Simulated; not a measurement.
# Hf$_{3}$N$_{4}$: opening a crack plane

Hf$_{3}$N$_{4}$, R-3m, a = 3.395 Å, c = 25.241 Å. The structure is a Materials Project entry; whether it is the stable form wasn't checked. The program: r2SCAN, PAW, 500 eV, Γ-centred 9×9×2 mesh on 14 atoms, Gaussian smearing 0.05 eV; no spin polarisation. One cut on (001) per cell of 14 atoms is opened rigidly by x, between planes of N and N that stand 1.74 Å apart; y is the energy per area (9.980 Å², 1 eV/Å² = 16.02 J/m²).

```
x (Å) y (J/m²)
 0.00     0.000
 0.50         ?
 1.00     1.411
 2.00     1.825
 3.00     1.925
 6.00     1.952
```

**Question.** Fit the universal binding curve y = W[1 − (1 + x/l) e^(−x/l)] to the other rows, give the peak stress, and predict the missing value.

**Answer.** Least squares gives W = 1.93 J/m² and l = 0.390 Å. The stress dy/dx peaks at x = l with W/(e l) = 18.2 GPa, for rigid faces. At x = 0.50: x/l = 1.282, y = 0.708 J/m². The run gave 0.782 J/m², so the fit is 0.074 J/m² too low, 3.8 % of the span of the series, against an rms of 0.021 J/m² on the fitted rows. One length l has to serve both the bottom of the well and the tail, and here they ask for different ones.

Spin–orbit coupling is left out, which can shift energies with elements as heavy as these.

Cost: 6 runs of about 25 core-minutes in all, on Intel Xeon Processor @ 2.50GHz (Skylake/Cascade Lake) (shared hosts).